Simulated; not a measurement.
Ca2Ta2O7: what a change does to the field gradients

Base: a COD entry whose atoms were relaxed with PBE, the cell held.

```yaml
crystal:
  lattice:
    - [0.00000, 5.18500, 5.18500]
    - [5.18500, 0.00000, 5.18500]
    - [5.18500, 5.18500, 0.00000]
  atoms:
    - { symbol: Ca, position: [0.62500, 0.62500, 0.62500] }
    - { symbol: Ca, position: [0.12500, 0.62500, 0.62500] }
    - { symbol: Ca, position: [0.62500, 0.62500, 0.12500] }
    - { symbol: Ca, position: [0.62500, 0.12500, 0.62500] }
    - { symbol: Ta, position: [0.12500, 0.12500, 0.12500] }
    - { symbol: Ta, position: [0.62500, 0.12500, 0.12500] }
    - { symbol: Ta, position: [0.12500, 0.12500, 0.62500] }
    - { symbol: Ta, position: [0.12500, 0.62500, 0.12500] }
    - { symbol: O, position: [0.50000, 0.50000, 0.50000] }
    - { symbol: O, position: [0.75000, 0.75000, 0.75000] }
    - { symbol: O, position: [0.80547, 0.19453, 0.19453] }
    - { symbol: O, position: [0.44453, 0.05547, 0.44453] }
    - { symbol: O, position: [0.19453, 0.80547, 0.80547] }
    - { symbol: O, position: [0.05547, 0.44453, 0.05547] }
    - { symbol: O, position: [0.19453, 0.80547, 0.19453] }
    - { symbol: O, position: [0.44453, 0.44453, 0.05547] }
    - { symbol: O, position: [0.80547, 0.19453, 0.80547] }
    - { symbol: O, position: [0.05547, 0.05547, 0.44453] }
    - { symbol: O, position: [0.44453, 0.05547, 0.05547] }
    - { symbol: O, position: [0.19453, 0.19453, 0.80547] }
    - { symbol: O, position: [0.05547, 0.44453, 0.44453] }
    - { symbol: O, position: [0.80547, 0.80547, 0.19453] }
```

Sites (sets of like atoms) are named by element and the number of their first atom in this list.

The numbers come from a DFT calculation (PBE, plane waves and PAW, scalar-relativistic, 420 eV cutoff, Γ-centred 4×4×4 k-points, Fermi–Dirac smearing 0.02 eV).

**Question.** Variant: z compressed by 4 %, ions at fixed fractional positions. What happens to the gradients (10²¹ V/m²)?

**Answer.** 

```tsv
site	atoms	V_zz base	η base	V_zz variant	η variant
Ca	1, 2, 3, 4	-9.02	0.00	-9.46	0.04
Ta	5, 6, 7, 8	10.53	0.00	-14.95	0.62
O9	9, 10	0.00	–	-0.40	0.00
O11	11, 12, 13, 14, 15, …	-0.66	0.52	-0.72	0.40
O16	16, 18, 20, 22	-0.66	0.52	-0.72	0.80
```

The largest change of V_zz along a kept axis is on Ca, from -9.02 to -9.46. The whole tensor moves most on Ta, by 9.68 along its most changed direction. In per cent, |V_zz| changes by +5 on Ca, +9 on O (all sites that start above 0.5, bar those whose gradient vanishes or changes sign or whose main axis turns by over 40°). Where |V_zz| stays above 0.1 and the axes keep their order, η moves most on O16, from 0.52 to 0.80. On Ta, O11 the largest principal value lies along another axis in the second run, so the two V_zz can't be compared directly. The number of symmetry-distinct sites goes from 4 to 5.

Without spin–orbit coupling the gradients at and beside Ta can be off by some per cent, at some sites by more. With these PAW files V_zz is typically within 2 to 3 % of all-electron values, but misses above 10 % occur on Ta.
For the base: At this cell the PBE pressure is 7 GPa, so with PBE the cell would grow if it were relaxed.
For the variant: At this changed cell the PBE pressure is 17 GPa. The atoms aren't relaxed in the changed cell (largest force 0.5 eV/Å).

Timing: of two timed runs behind this (inputs of 22 atoms), the shorter took 21 s of wall time and the longer 30 s, on one thread of Intel Xeon 6975P-C (Granite Rapids). Launch command: `dft run input.yaml --threads 1 --pin off --max-ram 3072MiB --backend cpu --events-out ev --progress --plain --runs-dir out`. The hosts were shared with other jobs. The program was a development build.
